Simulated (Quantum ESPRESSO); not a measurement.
# Ir2Ru3 in Quantum ESPRESSO: work function with PBE

Aim: the work function of Ir2Ru3 with PBE.

Program: Quantum ESPRESSO 7.5. These are calculated values, not measurements. Logs are shortened: lines on timing, memory, paths and dates and some standing lists are left out, and cuts for length are marked.

**1. The slab as given**

The cell holds a slab with vacuum, 5 atoms: a = 2.725 Å, b = 2.725 Å, c = 23.661 Å, α = 90.00°, β = 90.00°, γ = 120.00°.

**2. Work function, PBE**

pw.in reads:

```
&CONTROL
  calculation = 'scf'
  prefix = 'pwscf'
  outdir = './tmp'
  pseudo_dir = './pseudo'
  tprnfor = .true.
  disk_io = 'low'
/
&SYSTEM
  ibrav = 0
  celldm(1) = 8
  nat = 5
  ntyp = 2
  ecutwfc = 84
  nbnd = 54
  occupations = 'smearing'
  smearing = 'fd'
  degauss = 0.00367493
/
&ELECTRONS
  conv_thr = 5d-09
  electron_maxstep = 150
  mixing_beta = 0.3
  mixing_mode = 'local-TF'
/
ATOMIC_SPECIES
Ru   101.0700 Ru.upf
Ir   192.2170 Ir.upf
CELL_PARAMETERS alat
  0.6436669578401   0.0000000000000   0.0000000000000
 -0.3218334789196   0.5574319370659   0.0000000000000
  0.0000000000000   0.0000000000000   5.5891946028873
ATOMIC_POSITIONS crystal
Ru     0.6666666700    0.3333333400    0.3169720090
Ir     0.0000000000    0.0000000000    0.4084860045
Ru     0.6666666700    0.3333333400    0.5000000000
Ir     0.0000000000    0.0000000000    0.5915139955
Ru     0.6666666700    0.3333333400    0.6830279910
K_POINTS automatic
11 11 1 0 0 0
```

pp_density.in reads:

```
&INPUTPP
  prefix = 'pwscf'
  outdir = './tmp'
  filplot = 'density.dat'
  plot_num = 0
/
&PLOT
  nfile = 1
  filepp(1) = 'density.dat'
  iflag = 3
  output_format = 6
  fileout = 'density.cube'
/
```

pp_potential.in reads:

```
&INPUTPP
  prefix = 'pwscf'
  outdir = './tmp'
  filplot = 'potential.dat'
  plot_num = 11
/
&PLOT
  nfile = 1
  filepp(1) = 'potential.dat'
  iflag = 3
  output_format = 6
  fileout = 'potential.cube'
/
```

pp_elf.in reads:

```
&INPUTPP
  prefix = 'pwscf'
  outdir = './tmp'
  filplot = 'elf.dat'
  plot_num = 8
/
&PLOT
  nfile = 1
  filepp(1) = 'elf.dat'
  iflag = 3
  output_format = 6
  fileout = 'elf.cube'
/
```

Potentials or basis: PseudoDojo 0.4.1 SR PBE standard.

On the command line:

```sh
$ OMP_NUM_THREADS=1 pw.x -in pw.in > pw.out
$ OMP_NUM_THREADS=1 pp.x -in pp_density.in > pp_density.out
$ OMP_NUM_THREADS=1 pp.x -in pp_potential.in > pp_potential.out
$ OMP_NUM_THREADS=1 pp.x -in pp_elf.in > pp_elf.out
```

pw.out:

```text
This program is part of the open-source Quantum ESPRESSO suite
     for quantum simulation of materials; please cite
[... 9 lines left out ...]
     --------------------
     sticks:   dense  smooth     PW     G-vecs:    dense   smooth      PW
     Sum         613     613    187               106473   106473   17019

     Using Slab Decomposition

     bravais-lattice index     =            0
     lattice parameter (alat)  =       8.0000  a.u.
     unit-cell volume          =    1026.7678 (a.u.)^3
     number of atoms/cell      =            5
     number of atomic types    =            2
     number of electrons       =        82.00
     number of Kohn-Sham states=           54
     kinetic-energy cutoff     =      84.0000  Ry
     charge density cutoff     =     336.0000  Ry
     scf convergence threshold =      5.0E-09
     mixing beta               =       0.3000
     number of iterations used =            8  local-TF  mixing
     Exchange-correlation= PBE
                           (   1   4   3   4   0   0   0)

     celldm(1)=   8.000000  celldm(2)=   0.000000  celldm(3)=   0.000000
     celldm(4)=   0.000000  celldm(5)=   0.000000  celldm(6)=   0.000000

     crystal axes: (cart. coord. in units of alat)
               a(1) = (   0.643667   0.000000   0.000000 )
               a(2) = (  -0.321833   0.557432   0.000000 )
               a(3) = (   0.000000   0.000000   5.589195 )

     reciprocal axes: (cart. coord. in units 2 pi/alat)
               b(1) = (  1.553598  0.896970 -0.000000 )
               b(2) = (  0.000000  1.793941  0.000000 )
               b(3) = (  0.000000 -0.000000  0.178917 )

     PseudoPot. # 1 for Ru read from file:
     Ru.upf
     Pseudo is Norm-conserving + core correction, Zval = 16.0
     Generated using ONCVPSP code by D. R. Hamann
     Using radial grid of 1584 points,  6 beta functions with:
                l(1) =   0
                l(2) =   0
                l(3) =   1
                l(4) =   1
                l(5) =   2
                l(6) =   2

     PseudoPot. # 2 for Ir read from file:
     Ir.upf
     Pseudo is Norm-conserving + core correction, Zval = 17.0
     Generated using ONCVPSP code by D. R. Hamann
     Using radial grid of 1310 points,  8 beta functions with:
                l(1) =   0
                l(2) =   0
                l(3) =   1
                l(4) =   1
                l(5) =   2
                l(6) =   2
                l(7) =   3
                l(8) =   3

     atomic species   valence    mass     pseudopotential
     Ru               16.00   101.07000     Ru( 1.00)
     Ir               17.00   192.21700     Ir( 1.00)

     12 Sym. Ops. (no inversion) found

   Cartesian axes

     site n.     atom                  positions (alat units)
         1        Ru     tau(   1) = (   0.3218335   0.1858106   1.7716182  )
         2        Ir     tau(   2) = (   0.0000000   0.0000000   2.2831078  )
         3        Ru     tau(   3) = (   0.3218335   0.1858106   2.7945973  )
         4        Ir     tau(   4) = (   0.0000000   0.0000000   3.3060868  )
         5        Ru     tau(   5) = (   0.3218335   0.1858106   3.8175764  )

     number of k points=    16  Fermi-Dirac smearing, width (Ry)=  0.0037
                       cart. coord. in units 2pi/alat
        k(    1) = (   0.0000000   0.0000000   0.0000000), wk =   0.0165289
        k(    2) = (   0.0000000   0.1630855   0.0000000), wk =   0.0991736
        k(    3) = (   0.0000000   0.3261711   0.0000000), wk =   0.0991736
        k(    4) = (   0.0000000   0.4892566   0.0000000), wk =   0.0991736
        k(    5) = (   0.0000000   0.6523422   0.0000000), wk =   0.0991736
        k(    6) = (   0.0000000   0.8154277   0.0000000), wk =   0.0991736
[... 8 lines left out ...]
        k(   15) = (   0.4237087   0.7338849   0.0000000), wk =   0.0991736
        k(   16) = (   0.4237087   0.8969705   0.0000000), wk =   0.0991736

     Dense  grid:   106473 G-vectors     FFT dimensions: (  32,  32, 270)

     Initial potential from superposition of free atoms

     starting charge      81.9974, renormalised to      82.0000

     negative rho (up, down):  5.383E-05 0.000E+00
     Starting wfcs are   50 randomized atomic wfcs +    4 random wfcs

     Self-consistent Calculation

     iteration #  1     ecut=    84.00 Ry     beta= 0.30
     Davidson diagonalization with overlap
     ethr =  1.00E-02,  avg # of iterations =  6.3

     negative rho (up, down):  1.001E-08 0.000E+00

     total energy              =   -1066.98783081 Ry
     estimated scf accuracy    <       1.98459132 Ry

     iteration #  2     ecut=    84.00 Ry     beta= 0.30
     Davidson diagonalization with overlap
     ethr =  2.42E-03,  avg # of iterations =  1.0

     total energy              =   -1066.97432583 Ry
     estimated scf accuracy    <       0.33590534 Ry

     iteration #  3     ecut=    84.00 Ry     beta= 0.30
     Davidson diagonalization with overlap
     ethr =  4.10E-04,  avg # of iterations =  1.6

     total energy              =   -1066.97031661 Ry
     estimated scf accuracy    <       0.08425108 Ry

     iteration #  4     ecut=    84.00 Ry     beta= 0.30
     Davidson diagonalization with overlap
     ethr =  1.03E-04,  avg # of iterations =  3.1

     total energy              =   -1066.96455881 Ry
     estimated scf accuracy    <       0.03507012 Ry

     iteration #  5     ecut=    84.00 Ry     beta= 0.30
     Davidson diagonalization with overlap
     ethr =  4.28E-05,  avg # of iterations =  4.3

     total energy              =   -1066.96721564 Ry
     estimated scf accuracy    <       0.00628808 Ry

     iteration #  6     ecut=    84.00 Ry     beta= 0.30
     Davidson diagonalization with overlap
     ethr =  7.67E-06,  avg # of iterations =  5.9

     total energy              =   -1066.96751090 Ry
     estimated scf accuracy    <       0.00719608 Ry

     iteration #  7     ecut=    84.00 Ry     beta= 0.30
     Davidson diagonalization with overlap
     ethr =  7.67E-06,  avg # of iterations =  2.1

     total energy              =   -1066.96728756 Ry
     estimated scf accuracy    <       0.00099048 Ry

     iteration #  8     ecut=    84.00 Ry     beta= 0.30
     Davidson diagonalization with overlap
     ethr =  1.21E-06,  avg # of iterations =  7.2

     total energy              =   -1066.96721394 Ry
     estimated scf accuracy    <       0.00211613 Ry

     iteration #  9     ecut=    84.00 Ry     beta= 0.30
     Davidson diagonalization with overlap
     ethr =  1.21E-06,  avg # of iterations =  3.0

     total energy              =   -1066.96726854 Ry
     estimated scf accuracy    <       0.00038376 Ry

     iteration # 10     ecut=    84.00 Ry     beta= 0.30
     Davidson diagonalization with overlap
     ethr =  4.68E-07,  avg # of iterations =  2.2

     negative rho (up, down):  7.879E-04 0.000E+00

     total energy              =   -1066.96732197 Ry
     estimated scf accuracy    <       0.00025693 Ry

     iteration # 11     ecut=    84.00 Ry     beta= 0.30
     Davidson diagonalization with overlap
     ethr =  3.13E-07,  avg # of iterations =  3.8

     negative rho (up, down):  1.724E-04 0.000E+00

     total energy              =   -1066.96737184 Ry
     estimated scf accuracy    <       0.00003011 Ry

     iteration # 12     ecut=    84.00 Ry     beta= 0.30
     Davidson diagonalization with overlap
     ethr =  3.67E-08,  avg # of iterations =  4.7

     negative rho (up, down):  8.751E-05 0.000E+00

     total energy              =   -1066.96738076 Ry
     estimated scf accuracy    <       0.00000599 Ry

     iteration # 13     ecut=    84.00 Ry     beta= 0.30
     Davidson diagonalization with overlap
     ethr =  7.31E-09,  avg # of iterations =  3.0

     total energy              =   -1066.96738517 Ry
     estimated scf accuracy    <       0.00000060 Ry

     iteration # 14     ecut=    84.00 Ry     beta= 0.30
     Davidson diagonalization with overlap
     ethr =  7.26E-10,  avg # of iterations =  5.2

     total energy              =   -1066.96738545 Ry
     estimated scf accuracy    <       0.00000003 Ry

     iteration # 15     ecut=    84.00 Ry     beta= 0.30
     Davidson diagonalization with overlap
     ethr =  4.17E-11,  avg # of iterations =  2.9

     total energy              =   -1066.96738551 Ry
     estimated scf accuracy    <          8.5E-09 Ry

     iteration # 16     ecut=    84.00 Ry     beta= 0.30
     Davidson diagonalization with overlap
     ethr =  1.03E-11,  avg # of iterations =  2.2

     End of self-consistent calculation

          k = 0.0000 0.0000 0.0000 ( 13385 PWs)   bands (ev):

   -84.6964 -84.6964 -64.8519 -64.3738 -64.3738 -41.4959 -41.4818 -41.2039
   -41.2039 -41.2036 -41.2036 -34.9173 -34.4271 -34.4271 -34.4031 -34.4025
   -33.9519 -33.9519 -33.9519 -33.9519  -1.3086  -0.6437   1.5449   2.3352
     2.5775   4.5936   4.5936   4.7293   4.7293   5.0412   5.1735   5.5126
     5.5126   5.6643   6.0724   6.0724   6.4149   6.4149   6.6375   7.0453
     7.0453   7.8045   7.8045   8.4683   8.7330   8.7330   9.0665   9.1586
     9.1586   9.1904   9.1904  13.2915  13.6591  14.7564

          k = 0.0000 0.1631 0.0000 ( 13399 PWs)   bands (ev):

   -84.6932 -84.6931 -64.8443 -64.3662 -64.3662 -41.4885 -41.4758 -41.2510
   -41.2509 -41.2152 -41.2149 -34.9100 -34.4830 -34.4402 -34.3957 -34.3953
   -34.0073 -34.0073 -33.9650 -33.9650  -0.9896  -0.3278   1.7819   2.5609
     2.8244   4.3672   4.4318   4.8178   4.8287   4.9796   5.0032   5.4131
     5.5543   5.6707   5.8893   6.1021   6.3268   6.5646   6.6237   6.9611
     7.0769   7.6179   7.7670   7.9216   8.0841   8.6909   9.0480   9.1719
     9.2662  10.0778  10.8273  13.5226  13.9178  14.9753

          k = 0.0000 0.3262 0.0000 ( 13433 PWs)   bands (ev):

   -84.6844 -84.6844 -64.8238 -64.3459 -64.3459 -41.4689 -41.4596 -41.3767
   -41.3756 -41.2454 -41.2451 -34.8906 -34.6314 -34.4755 -34.3761 -34.3759
   -34.1545 -34.1545 -33.9999 -33.9999  -0.1334   0.4833   2.3073   2.9907
     3.1834   3.9542   3.9639   4.3452   4.5311   5.0018   5.3413   5.4327
     5.6451   5.8761   6.0056   6.0527   6.2789   6.3764   6.6477   7.0833
     7.1843   7.4868   7.6023   7.8608   8.4358   8.5860   9.1880   9.4256
     9.7456  11.3559  12.6371  14.1993  14.7128  15.5979

          k = 0.0000 0.4893 0.0000 ( 13397 PWs)   bands (ev):

   -84.6729 -84.6728 -64.7968 -64.3192 -64.3192 -41.5389 -41.5366 -41.4428
   -41.4383 -41.2848 -41.2843 -34.8654 -34.8224 -34.5214 -34.3510 -34.3509
   -34.3437 -34.3436 -34.0454 -34.0454   0.8411   1.2030   2.4362   2.8582
     3.0113   3.3959   4.0244   4.2651   4.3240   4.9836   5.2578   5.4713
     5.9879   6.0789   6.0832   6.5562   6.7395   6.8163   6.9160   7.4723
     7.8797   7.9245   8.2541   8.4872   8.5928   9.0341   9.2179   9.5749
    10.5717  12.6123  14.2983  15.2662  16.0486  16.5265

          k = 0.0000 0.6523 0.0000 ( 13347 PWs)   bands (ev):

   -84.6622 -84.6622 -64.7720 -64.2946 -64.2946 -41.6851 -41.6819 -41.4190
   -41.4188 -41.3207 -41.3202 -34.9948 -34.8425 -34.5632 -34.5155 -34.5155
   -34.3268 -34.3268 -34.0869 -34.0869   1.1875   1.2379   2.0429   2.4950
     2.7418   3.1351   3.9995   4.1053   4.3468   5.1797   5.6063   5.6699
     5.9053   6.0388   6.4231   7.2715   7.8911   7.9531   8.0529   8.5632
     8.6475   8.7135   8.7760   9.2471   9.2786   9.5481   9.7688   9.8868
    11.4960  13.7255  15.8044  16.6003  17.6696  17.6808
[... 81 lines left out ...]
          k = 0.2825 0.8154 0.0000 ( 13287 PWs)   bands (ev):

   -84.6530 -84.6530 -64.7503 -64.2731 -64.2731 -41.7194 -41.7164 -41.4462
   -41.4459 -41.4017 -41.3983 -35.0351 -34.8225 -34.7124 -34.5556 -34.5555
   -34.3063 -34.3062 -34.2349 -34.2349   1.9122   1.9817   2.3818   2.5230
     3.1099   3.1670   4.0646   4.1434   4.3742   4.6969   5.0105   5.4868
     5.9217   5.9223   6.7261   6.8874   7.3392   7.4493   8.0895   8.6223
     8.6462   9.1159   9.1795   9.5911   9.6479  12.2572  12.6999  13.6518
    14.1067  14.4297  16.4000  16.5802  17.6959  17.9073

          k = 0.4237 0.7339 0.0000 ( 13272 PWs)   bands (ev):

   -84.6526 -84.6526 -64.7492 -64.2720 -64.2720 -41.6767 -41.6740 -41.4983
   -41.4976 -41.4008 -41.3973 -34.9846 -34.8214 -34.7743 -34.5054 -34.5053
   -34.3052 -34.3052 -34.2964 -34.2964   2.3284   2.4697   2.8100   2.9704
     3.1699   3.3275   3.6748   3.9558   4.1039   4.4933   5.2729   5.4294
     6.1463   6.1660   6.4106   6.4717   6.5802   6.7680   7.7697   8.2350
     8.4309   8.9846   9.1821   9.5929   9.6294  12.3523  12.9662  14.0864
    14.8192  15.4240  16.5268  16.7432  17.4225  18.0854

          k = 0.4237 0.8970 0.0000 ( 13280 PWs)   bands (ev):

   -84.6504 -84.6504 -64.7441 -64.2670 -64.2670 -41.6622 -41.6597 -41.5502
   -41.5492 -41.3968 -41.3924 -34.9675 -34.8357 -34.8167 -34.4884 -34.4883
   -34.3574 -34.3573 -34.3004 -34.3003   2.3029   2.5922   2.9644   3.1054
     3.3306   3.4149   3.4975   3.8105   4.0905   4.5602   5.3783   5.4089
     6.1237   6.1301   6.4690   6.5904   6.7439   6.9146   7.7990   8.6538
     8.7155   8.8840   9.0282   9.1834   9.2823  13.4246  14.5199  14.6158
    15.0623  15.7377  16.2879  17.2108  17.2243  17.2904

     the Fermi energy is     8.4153 ev

!    total energy              =   -1066.96738551 Ry
     estimated scf accuracy    <          4.9E-09 Ry
     smearing contrib. (-TS)   =      -0.00310584 Ry
     internal energy E=F+TS    =   -1066.96427967 Ry

     The total energy is F=E-TS. E is the sum of the following terms:
     one-electron contribution =   -8494.04263209 Ry
     hartree contribution      =    4259.99700209 Ry
     xc contribution           =    -189.59826395 Ry
     ewald contribution        =    3356.67961427 Ry

     convergence has been achieved in  16 iterations

     Forces acting on atoms (cartesian axes, Ry/au):

     atom    1 type  1   force =     0.00000000    0.00000000    0.01257936
     atom    2 type  2   force =     0.00000000    0.00000000   -0.01932246
     atom    3 type  1   force =     0.00000000    0.00000000    0.00000000
     atom    4 type  2   force =     0.00000000    0.00000000    0.01932246
     atom    5 type  1   force =     0.00000000    0.00000000   -0.01257936

     Total force =     0.032607     Total SCF correction =     0.000166

=------------------------------------------------------------------------------=
   JOB DONE.
=------------------------------------------------------------------------------=
```

It took 4.4 min on 1 thread of Arm Neoverse V2, shared host; peak memory 0.36 GiB.

What came out:

* Free energy: -14516.8308 eV
* Largest force: 0.497 eV/Å
* Band gap on the k mesh: none (metal or under the smearing width)
* Work function of the upper face: 5.19 eV
* Work function of the lower face: 5.19 eV

Forces in eV/Å, atoms in the order of the input:
```
Ru   0.000  0.000  0.323
Ir   0.000  0.000 -0.497
Ru   0.000  0.000  0.000
Ir   0.000  0.000  0.497
Ru   0.000  0.000 -0.323
```

The run has no spin-orbit coupling, so splittings on Ir are missing.
